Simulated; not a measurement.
Runs of the program on BePd. Symmetry: Pm-3m, No. 221, cubic system. The conventional cell has a = 2.813 Å, b = 2.813 Å, c = 2.813 Å, α = 90.00°, β = 90.00°, γ = 90.00°. Pd (site symmetry m-3m) has 8 Be at 2.44 Å as nearest neighbours. Be (site symmetry m-3m) is surrounded by 8 Pd at 2.44 Å.

```tsv
level	gap on the mesh (eV)	pressure (GPa)	relaxed volume (Å³/atom)
PBEsol+D3(BJ)-ATM	none	0.0	10.68
PBEsol+D3(BJ)	none	0.0	10.57
PBEsol	none	0.0	(a)
PBEsol+D4	none	0.0	10.80
```

Alike in all rows: task relaxation of cell and atoms; potentials or basis built-in PAW; no spin polarisation; cell relaxed; k mesh 9 × 9 × 9; cutoff (eV) 420; smearing fermi-dirac 0.05 eV.

Task: Estimate the missing entries.

Result: (a) 10.95.

Caveats: the plane-wave basis is chosen anew once the cell has moved, so the energies of steps on either side of that aren't comparable; the PAW data sets come from PBE, with cores solved anew for the run's functional, which leaves a small shift of forces and pressure; pairwise dispersion overbinds metals, which lowers pressure and volume (some runs).

A k mesh can miss the band edges, and the runs leave out spin-orbit coupling on Pd.

A gap of «none» marks a metal or a gap under the smearing width.

Time and hardware: 4 timed runs behind this (inputs of 2 atoms) took 2.4 to 4 s of wall time each, on 2 threads of Intel Xeon Platinum 8259CL (Skylake/Cascade Lake). For example: PBEsol cell relaxation, 2.4 s; PBEsol+D3(BJ) cell relaxation, 2.9 s; PBEsol+D4 cell relaxation, 3.9 s. This isn't a like-for-like benchmark. The hosts were shared, so the times are rough. The program was a development build.
